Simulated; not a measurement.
TiNb:

```
Nb Ti
1.0
     1.64100   -2.31805    0.00000
     1.64100    2.31805    0.00000
     0.00000    0.00000    4.64595
Nb Ti
1 1
Direct
  0.00000 0.00000 0.00000
  0.50000 0.50000 0.50000
```

The cell comes from a database or a generator and needn't be the stable form of this composition.

Program: an electronic-structure code. Alike in all runs: task band structure; potentials or basis all-electron LAPW, scalar-relativistic; no spin polarisation; cell as given; k mesh 10 × 10 × 6; smearing fermi-dirac 0.05 eV; basis error allowed 0.001 eV/atom.

Q: Order these runs on this cell by their pressure, lowest first.
A. level r2SCAN; cutoff (eV) 228
B. level PBEsol; cutoff (eV) 227
C. level LDA; cutoff (eV) 227

A: C (-10.0 GPa), B (-5.8 GPa), A (-1.4 GPa).

Not every run made on this cell is shown here.

Time and hardware: 3 timed runs behind this (inputs of 2 atoms) needed 23 to 33 s of wall time each, on one thread of Intel Xeon Platinum 8488C (Sapphire Rapids). The hosts were shared, so the times are rough. The program was a development build.
